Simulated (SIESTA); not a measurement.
# BaO under changes of volume

One of the cells (20.797 Å³/atom); the others are scaled copies at fixed shape and fractional positions:

```
Ba O
1.0
     0.00000    2.75000    2.75000
     2.75000    0.00000    2.75000
     2.75000    2.75000    0.00000
Ba O
1 1
Direct
  0.00000 0.00000 0.00000
  0.50000 0.50000 0.50000
```

```yaml
Program: SIESTA 5.4.2
Functional: LDA
Potentials_or_basis: PseudoDojo 0.4 standard (LDA files)
Basis: DZP (energy shift 0.003 Ry; two zetas on semicore shells; d shell added on Ba)
Grid_cutoff: 800 Ry
Energy_shift: 0.003 Ry
k_mesh: 8 × 8 × 8
Occupations: fermi-dirac, width 0.05 eV
Spin: no spin polarisation
```

```csv
volume (Å³/atom),energy over the lowest point (meV/atom),pressure (GPa),gap on the mesh (eV)
19.549,?,?,?
19.965,1.93,1.8,1.58
20.381,0.00,-0.2,1.67
20.797,3.01,-2.0,1.74
21.213,10.32,-3.6,1.82
21.629,21.55,-5.0,1.88
22.045,36.19,-6.2,1.94
```

Problem. What does the run at 19.549 Å³/atom give?

Solution. Energy over the lowest point 9.28 meV/atom; pressure 4.0 GPa; gap on the mesh 1.49 eV.

Worked out: A Birch-Murnaghan fit of order 3 (a polynomial in V^(-2/3)) to the other rows has its minimum at 20.33 Å³/atom with B0 = V·E''(V) = 94 GPa and B' = 4.8. It gives 9.37 meV/atom at 19.549 Å³/atom, against the run's 9.28, and -dE/dV = 4.0 GPa, against 4.0. A parabola through the other rows of the gap, of slope 4.59 eV per unit of ln V (its deformation potential) there, extrapolates to 1.49 eV, against the run's 1.49.

Energies are extrapolated to zero smearing.

Caveats: this set's barium file shifts pressures by up to 1 GPa against other sets; spin-orbit coupling is left out, which moves the levels of the heavy elements; the basis of atomic orbitals isn't converged, which shifts pressures, moduli and gaps.

A mesh can miss the band edges.

Cost: 7 timed runs behind this (LDA single point; inputs of 2 atoms) needed 29 to 38 s of wall time each (median 36 s), on one thread of Intel Xeon 6975P-C (Granite Rapids). Launch command of the longest: `siesta < BaO.fdf > BaO.out 2>&1`. The hosts were shared, so the times are rough.
